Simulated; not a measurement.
This script drives the program's Python interface.

Script `run_elastic.py`:
```python
from dataclasses import dataclass

import dft
import numpy as np
from pymatgen.core import Lattice, Structure
from pymatgen.io.ase import AseAtomsAdaptor


@dataclass
class RunConfig:
    functional: str = "pbesol"
    kspacing: float = 0.36
    smearing: str = "fixed"


opts = RunConfig()


def main() -> None:
    pmg_structure = Structure(
        Lattice([[4.049, 0.0, 0.0], [-2.0245, 3.50654, 0.0], [0.0, 0.0, 6.939]]),
        ["La", "La", "S", "O", "O"],
        [
            [2 / 3, 1 / 3, 0.27929],
            [1 / 3, 2 / 3, 0.72071],
            [0.0, 0.0, 0.0],
            [2 / 3, 1 / 3, 0.6287],
            [1 / 3, 2 / 3, 0.3713],
        ],
    )
    structure = dft.Crystal.from_ase(AseAtomsAdaptor.get_atoms(pmg_structure))

    calculation = (
        structure.calculation()
        .functional(opts.functional)
        .kpoints(spacing=opts.kspacing)
        .occupations(opts.smearing)
    )
    result = calculation.elastic("relaxed_ion").run()
    elastic = result.elastic

    C = np.asarray(elastic.c_gpa)
    for i in range(6):
        for j in range(i, 6):
            if abs(C[i, j]) > 0.05:
                print(f"C{i + 1}{j + 1} = {C[i, j]:.1f} GPa")
    for name, value in elastic.moduli.to_plain().items():
        print(f"{name:14s} {value:9.3f}")
    print("smallest eigenvalue of C:", round(elastic.stability.min_eigenvalue_gpa, 1), "GPa; stable:", elastic.stability.stable)


if __name__ == "__main__":
    main()
```

It is started by `python run_elastic.py`. How long does it take on 1 thread of Intel(R) Xeon(R) 6975P-C (Granite Rapids), on a shared host, and how much memory does it need?

It took about 2.2 min, with a peak of 0.56 GiB, for 1 run of the engine.

Output of `python run_elastic.py`:
```text
DeckWarning: basis.ecutwfc = 420 eV, auto-derived from the records' recommended cutoffs: set by La (normal level)
C11 = 158.3 GPa
C12 = 68.9 GPa
C13 = 63.1 GPa
C14 = 1.8 GPa
C22 = 158.3 GPa
C23 = 63.1 GPa
C24 = -1.8 GPa
C33 = 154.1 GPa
C44 = 58.4 GPa
C55 = 58.4 GPa
C56 = 1.8 GPa
C66 = 44.7 GPa
k_voigt_gpa       95.646
k_reuss_gpa       95.567
k_hill_gpa        95.606
g_voigt_gpa       50.708
g_reuss_gpa       49.880
g_hill_gpa        50.294
youngs_gpa       128.372
poisson            0.276
smallest eigenvalue of C: 44.5 GPa; stable: True
```
(Warnings from the package without file and line.)

What to keep in mind:
- A positive definite tensor excludes instabilities under uniform strain alone; phonons elsewhere in the zone can still be imaginary.
- The starting cell is as deposited in a crystallographic database; the results hold for this polymorph, which needn't be the stable one.
- The constants belong to the cell that was strained; where it wasn't relaxed first it may be under stress.

(Lines on the test bed's own set-up are left out of the output.)
